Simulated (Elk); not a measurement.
An Elk run on HoP with settings drawn from a wide range, so not all are converged; totals and levels move with the basis, and no second program has checked them. Level of theory: DFT, LDA (Perdew-Zunger), all-electron APW+lo, Dirac cores, scalar-relativistic bands (Elk 11.2.3 with local patches). Elk's input is in atomic units.

Command: `OMP_NUM_THREADS=1 elk` The run took 0.03 s on 1 thread of Arm Neoverse N1, with other jobs on the host, peak memory 0.04 GiB.

```
tasks
  0
  110
  115
  15
  195

xctype
  2

rgkmax
  5.5

gmaxvr
  10

lmaxapw
  12

lmaxo
  8

lmaxi
  4

nrmtscf
  2

nempty
  6

epspot
  1e-07

epsengy
  1e-05

maxscl
  100

swidth
  0.008

stype
  3

lradstp
  4

mixtype
  1

hmaxvr
  4

reducebf
  0.5

spinpol
  .true.

tforce
  .true.

sppath
  './'

avec
  0.00000000000 5.23836309357 5.23836309357
  5.23836309357 0.00000000000 5.23836309357
  5.23836309357 5.23836309357 0.00000000000

atoms
  2
  'Ho.in'
  1
  0.000000000000 0.000000000000 0.000000000000   0.000 0.000 -0.500
  'P.in'
  1
  0.500000000000 0.500000000000 0.500000000000   0.000 0.000 0.000

ngridk
  8 8 8
```

Muffin-tin radii in the species files: Ho 2.47, P 1.94 bohr.

The cell comes from COD entry 1537718, which wasn't checked; take it as a given geometry. The listed cell was then made from it by scaling, straining or moving an atom.

Question: What does the run give?

Answer: It refused before any iteration.
```
Error(init0): requested spin-polarised run with spin-unpolarised
 exchange-correlation functional
```
